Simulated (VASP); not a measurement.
TaRu under changes of volume

One of the cells (16.110 Å³/atom); the others are scaled copies at fixed shape and fractional positions:

```
Ta Ru
1.0
     3.07322    0.00000    0.00000
     0.00000    3.07322    0.00000
     0.00000    0.00000    3.41144
Ta Ru
1 1
Direct
  0.50000 0.50000 0.50000
  0.00000 0.00000 0.00000
```

```yaml
Program: VASP 6.6.1
Functional: PBE
Potentials_or_basis: VASP PAW PBE potentials, release 64 (Ta_pv, Ru_pv)
Cutoff: 520 eV
k_mesh: 9 × 9 × 8
Occupations: fermi-dirac, width 0.05 eV
Spin: no spin polarisation
```

| volume (Å³/atom) | energy over the lowest point (meV/atom) | pressure (GPa) |
| --- | --- | --- |
| 14.846 | 75.15 | 22.3 |
| 15.162 | ? | ? |
| 15.478 | 13.99 | 9.0 |
| 16.110 | 0.00 | -1.7 |
| 16.426 | 7.83 | -6.3 |
| 16.742 | 24.26 | -10.4 |

Task: What does the run at 15.162 Å³/atom give?

Result: Energy over the lowest point 38.03 meV/atom; pressure 15.3 GPa.

Worked out: A Birch-Murnaghan fit of order 3 (a polynomial in V^(-2/3)) to the other rows has its minimum at 16.00 Å³/atom with B0 = V·E''(V) = 253 GPa and B' = 4.3 at fixed shape and positions, which overstates the stiffness. It gives 38.04 meV/atom at 15.162 Å³/atom, against the run's 38.03, and -dE/dV = 15.4 GPa, against 15.3.

Energies are extrapolated to zero smearing.

Cost: 6 timed runs behind this (PBE equation of state; inputs of 2 atoms) took 21 to 30 s of wall time each (median 26 s), on one MPI rank of Intel Xeon Platinum 8488C (Sapphire Rapids). Launch command: `mpirun -np 1 vasp_std > vasp.out`. The hosts were shared with other jobs, which can slow a run.
